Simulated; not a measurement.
**Bi2Pd: do energies and stresses tell the same story?**

Method: DFT PBEsol, scalar-relativistic, plane waves, PAW.

Cutoff 420 eV; k points 10×10×6 on the computed 6-atom cell (Γ-centred); Gaussian smearing, width 0.10 eV; no spin polarisation.

Relaxed cell: C2/m, a = 12.678 Å, b = 4.252 Å, c = 5.672 Å, α = 90.00°, β = 103.05°, γ = 90.00°, 6 atoms in the primitive cell. Whether it is the stable form of this composition wasn't checked.

Energies at zero smearing and pressures from the stress tensor, at volumes with shape and atoms relaxed:
```
V (Å³/atom) E − E(first) (meV/atom) P (GPa)
     21.842                     0.00    12.76
     22.586                   -49.12     8.54
     23.331                   -80.49     5.08
     24.075                   -97.33     2.25
     24.820                  -102.38    -0.01
     25.565                   -98.09    -1.75
     26.309                   -86.81    -3.03
     27.302                   -64.35    -4.12
```

Task: Check P = −dE/dV between neighbouring volumes, and get the bulk modulus from the pressures alone.

Result: With 1 eV/Å³ = 160.2 GPa:
```
middle V (Å³/atom)  −ΔE/ΔV (GPa) mean P (GPa)
            22.214        10.569        10.646
            22.958         6.751         6.805
            23.703         3.624         3.663
            24.448         1.085         1.122
            25.192        -0.922        -0.876
            25.937        -2.427        -2.389
            26.806        -3.624        -3.574
```

The two differ by 0.08 GPa at most. The mean of two end pressures misses the average over a step by about ΔV² P″/12, up to 0.06 GPa here; with that taken off 0.02 GPa remains. Around V = 24.820 Å³/atom, the two neighbours give B = −V ΔP/ΔV = 24.820 × 4.00 / 1.489 = 66.6 GPa, against B0 = 64.3 GPa from the Birch–Murnaghan fit of the energies.

Spin–orbit coupling is left out, which can shift energies with elements as heavy as these.

Wall times with 6 atoms in the input, where recorded: PBEsol single point, 1.8 min on 2 threads of Intel Xeon 6975P-C (Granite Rapids); PBEsol fixed-volume relaxation (7 runs), 79 s to 2.2 min each on 2 threads of Intel Xeon 6975P-C (Granite Rapids); PBEsol cell relaxation, 5.4 min on 2 threads of Arm Neoverse V1. Launch command of the longest: `dft run input.yaml --threads 2 --pin off --max-ram 7168MiB --backend cpu --events-out ev --progress --plain --runs-dir out`. This isn't a like-for-like benchmark. The hosts were shared, so the times are rough. The program was a development build.
